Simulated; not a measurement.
Crystal: BaC2.

```
Ba C
1.0
    -2.20352    2.20352    3.63449
     2.20352   -2.20352    3.63449
     2.20352    2.20352   -3.63449
Ba C
1 2
Direct
  0.00000 0.00000 0.00000
  0.41299 0.41299 0.00000
  0.58701 0.58701 0.00000
```

The cell comes from a database or a generator and needn't be the stable form of this composition.

| Property | Result |
| --- | --- |
| Program | unnamed code |
| Task | relaxation of cell and atoms |
| Functional | PBEsol |
| Potentials or basis | built-in PAW |
| Cutoff | 420 eV (not typed: the program's choice for these potentials) |
| k mesh | 9 × 9 × 9 |
| Occupations | fermi-dirac, width 0.05 eV |
| Spin | no spin polarisation |

At the start: volume 23.53 Å³/atom.

How do energy, volume and symmetry change on relaxing?

It ends after 7 steps and the volume is 22.25 Å³/atom (-5.5 %); space group I4/mmm (No. 139, to 0.05 Å).

The path:
```tsv
step	energy change (eV)	largest force (eV/Å)	volume (Å³)
1	0.0000	0.0629	70.59
2	-0.0305	0.0897	67.22
3	-0.0314	0.0006	66.76
4	-0.0313	0.0000	66.80
5	-0.0285	0.0032	66.80
6	-0.0286	0.0003	66.74
7	-0.0285	0.0003	66.74
```

Final structure:
```yaml
crystal:
  lattice:
    - [-2.15733, 2.15733, 3.58513]
    - [2.15733, -2.15733, 3.58513]
    - [2.15733, 2.15733, -3.58513]
  atoms:
    - { symbol: Ba, position: [0.00000, 0.00000, 0.00000] }
    - { symbol: C, position: [0.41202, 0.41202, 0.00000] }
    - { symbol: C, position: [0.58798, 0.58798, 0.00000] }
```

Caveat: the plane-wave basis is chosen anew once the cell has moved, so the energies of steps on either side of that aren't comparable; the PAW data sets come from PBE, with cores solved anew for the run's functional, which leaves a small shift of forces and pressure.

Timing: the PBEsol cell relaxation behind this (3 atoms in its input) took 12 s (wall time) on 2 threads of Intel Xeon 6975P-C (Granite Rapids), with a peak memory of 0.45 GiB. Launch command: `dft run input.yaml --threads 2 --pin off --max-ram 5632MiB --backend cpu --events-out ev --progress --plain --runs-dir out`. The host was shared, so the time is rough. The program was a development build.
